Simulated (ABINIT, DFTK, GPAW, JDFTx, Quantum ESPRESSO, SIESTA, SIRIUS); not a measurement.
NbB2: 7 runs at one level of theory

```
Nb B
1.0
     3.08600    0.00000    0.00000
    -1.54300    2.67255    0.00000
     0.00000    0.00000    3.30600
Nb B
1 2
Direct
  0.99811 0.99417 0.01043
  0.66036 0.33009 0.49481
  0.34040 0.65553 0.51806
```

Atoms were shifted at random by some hundredths of an Å from the given cell, which wasn't relaxed again for these runs.

Alike in all runs: task single point; functional PBEsol; k mesh 10 × 10 × 8; occupations fermi-dirac, width 0.05 eV; no spin polarisation; no spin-orbit coupling. Pressure is positive in compression and, in plane waves, holds the error of the finite cutoff.

| program and potentials | plane-wave cutoff (eV) | notes | band gap (eV) | pressure (GPa) | largest force (eV/Å) | energy over the undisturbed cell (meV/atom) |
| --- | --- | --- | --- | --- | --- | --- |
| DFTK, PseudoDojo SR PBEsol 0.4.1 standard (PBEsol) | 1116 | - | no gap | 1.51 | 0.942 | - |
| Quantum ESPRESSO, GBRV 1.5 PBEsol | 612 | - | no gap | 0.72 | 0.933 | 13.70 |
| JDFTx, PseudoDojo-SR-PBEsol-0.4.1-standard with smoothed tails | 1116 | - | no gap | 1.51 | 0.942 | 13.80 |
| ABINIT, PseudoDojo NC SR PBEsol v0.4.1 standard | 1116 | - | no gap | 1.51 | 0.942 | - |
| SIRIUS, PseudoDojo 0.4.1 PBEsol standard (scalar relativistic) | 1127 | - | ? | ? | ? | - |
| GPAW, PAW data sets generated for this functional | 800 | - | no gap | -0.15 | 0.932 | 13.68 |
| SIESTA, files PseudoDojo sr-pbesol-0.4.1-standard, DZP (energy shift 0.003 Ry; two zetas on semicore shells) | - | atomic basis | no gap | 3.27 | 0.983 | 14.17 |

Estimate from the other rows what the run with SIRIUS, PseudoDojo 0.4.1 PBEsol standard (scalar relativistic) gave.

No band gap; pressure 1.53 GPa; largest force 0.942 eV/Å. The other rows, which needn't bracket it: pressure -0.15 to 3.27; largest force 0.932 to 0.983; energy over the undisturbed cell 13.68 to 14.17.

Wall-clock times with 3 atoms in the input: PBEsol single point in Quantum ESPRESSO, 31 s on 2 MPI ranks. The hosts were shared with other jobs. The version of Quantum ESPRESSO was 7.5.
